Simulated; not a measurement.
A plane-wave DFT run (scalar-relativistic PAW potentials unless the input names others): input and command.

```yaml
crystal:
  lattice:
    - [0.0, 2.6139289664, 2.6139289664]
    - [2.6139289664, 0.0, 2.6139289664]
    - [2.6139289664, 2.6139289664, 0.0]
  atoms:
    - { symbol: Zr, position: [0.0, 0.0, 0.0] }
    - { symbol: S, position: [0.5, 0.5, 0.5] }
basis:
  ecutwfc: "20 eV"
kpoints:
  mp_grid: { grid: [14, 14, 14] }
hamiltonian:
  xc: r2scan
scf:
  occupations: { method: fermi_dirac, width: 0.15 }
  max_iter: 50
output:
  forces: true
  eigenvalues: true
  stress: true
```

```bash
dft run input.yaml --threads 1 --pin off --max-ram 3072MiB --backend cpu --events-out ev --progress --plain --runs-dir out
```

Problem. Will this input run?

Solution. The program refuses it, because of a cutoff far too low (basis.ecutwfc: 500 → "20 eV"). With the sound run's settings it is accepted.

Abridged log:
```
Error: inconsistent input (basis.ecutwfc, kpoints): the smallest per-k basis holds n_pw = 5 plane waves (k-point 46, counted from 0 among those solved) but the deck needs at least 10 band(s) per channel, and no run solves more bands than the smallest per-k basis has plane waves; raise basis.ecutwfc until the smallest per-k basis, which caps the automatic band count, holds at least 10 plane waves
```